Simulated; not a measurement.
Input for the program (plane-wave DFT), ScBRh₃:

```yaml
crystal:
  lattice:
    - [4.2795622401, 0.0, 0.0]
    - [0.0, 4.2795622401, 0.0]
    - [0.0, 0.0, 4.2795622401]
  atoms:
    - { symbol: Sc, position: [0.0, 0.0, 0.0] }
    - { symbol: B, position: [0.5, 0.5, 0.5] }
    - { symbol: Rh, position: [0.0, 0.5, 0.5] }
    - { symbol: Rh, position: [0.5, 0.0, 0.5] }
    - { symbol: Rh, position: [0.5, 0.5, 0.0] }
basis:
  ecutwfc: 420
kpoints:
  mp_grid: { grid: [3, 1, 3], shift: [0.25, 0.25, 0.25] }
hamiltonian:
  xc: pbe
scf:
  occupations: { method: gaussian, width: 0.1 }
output:
  forces: true
  stress: true
  eigenvalues: true
```

Command:

```bash
dft run input.yaml --threads 1 --pin off --max-ram 1331MiB --backend cpu --events-out ev --progress --plain --runs-dir out
```

From the log (HF is the Harris–Foulkes energy, dr2 the density residual in eV):

```text
Warning: crystal.symmetry: narrowed to the stabiliser of the k-point mesh — unitary ops 48 → 4; excluded 44 operations that carry the 3×1×3 mesh (shift [0.25, 0.25, 0.25]) neither onto itself nor onto its reverse (the run samples exactly the mesh kpoints.mp_grid names, as under crystal.symmetry.detect: false, and its converged state has the mesh's symmetry, not the crystal's …
Pseudopotential: Sc, paw, valence charge 11, recommended cutoff 420 eV (normal)
Pseudopotential: B, paw, valence charge 3, recommended cutoff 420 eV (normal)
Pseudopotential: Rh, paw, valence charge 17, recommended cutoff 420 eV (normal)
Crystal: 5 atoms, lattice volume = 78.379 Å³
Basis set: ecut = 420 eV, 1551 PW (Γ), exchange–correlation on 60×60×60 points (8 copies of the dense FFT grid, shifted against one another)
Bands: 39, of which v1, the nominal top of the filled ones, is band 33 counted from 1 (32 counted from 0)
Symmetry: 4 space group operations
k-points: 6 of 9
Initial density: superposition of atomic densities, corrected by the library's trained network
SCF iter   1: HF=-21503.798971 eV  Δρ=1.06e-2  dr2=6.35e-2
SCF iter   2: HF=-21503.794336 eV  Δρ=4.82e-3  dr2=1.56e-2
SCF iter   3: HF=-21503.791383 eV  Δρ=8.49e-4  dr2=5.69e-4
SCF iter   4: HF=-21503.791283 eV  Δρ=2.56e-4  dr2=7.80e-5
SCF iter   5: HF=-21503.791246 eV  Δρ=8.08e-5  dr2=8.37e-6
SCF iter   6: HF=-21503.791244 eV  Δρ=3.00e-5  dr2=1.10e-6
SCF iter   7: HF=-21503.791244 eV  Δρ=9.01e-6  dr2=1.14e-7
SCF iter   8: F=-21503.791244 eV  HF=-21503.791244 eV  Δρ=3.01e-6  dr2=6.62e-9
SCF 1 converged in 8 iterations: F = -21503.791244 eV  dr2 = 6.62e-9
SCF converged after 8 iterations
Free energy (F): -21503.791244 eV
E sigma→0 (E₀):  -21503.776819 eV
Entropy (-TS):   -0.028851 eV (-5.770 meV/atom)
Fermi energy:    14.759361 eV
--- Forces (eV/Å), atoms counted from 1 ---
  atom   1  Sc    -0.00000000     0.00000000    -0.00000000
  atom   2  B      0.00000000     0.00000000     0.00000000
  atom   3  Rh     0.00000000     0.00000000     0.00000000
  atom   4  Rh     0.00000000     0.00000000     0.00000000
  atom   5  Rh     0.00000000     0.00000000     0.00000000
--- Stress (GPa, compression-positive) ---
      -17.423413      -0.600394       0.676300
       -0.600391     -18.021406      -0.600391
        0.676300      -0.600394     -17.423413
  P = ⅓ Tr σ = -17.6227 GPa (-176.227 kbar)
```

The inputs are trials, many of them unsound on purpose. Their numbers show the effect of the settings and aren't properties of the material.

Timing: of two timed runs behind this (PBE single point; inputs of 5 atoms), the shorter needed 3.9 s of wall time and the longer 4.7 s, on one thread (processor not recorded). The program was a development build.
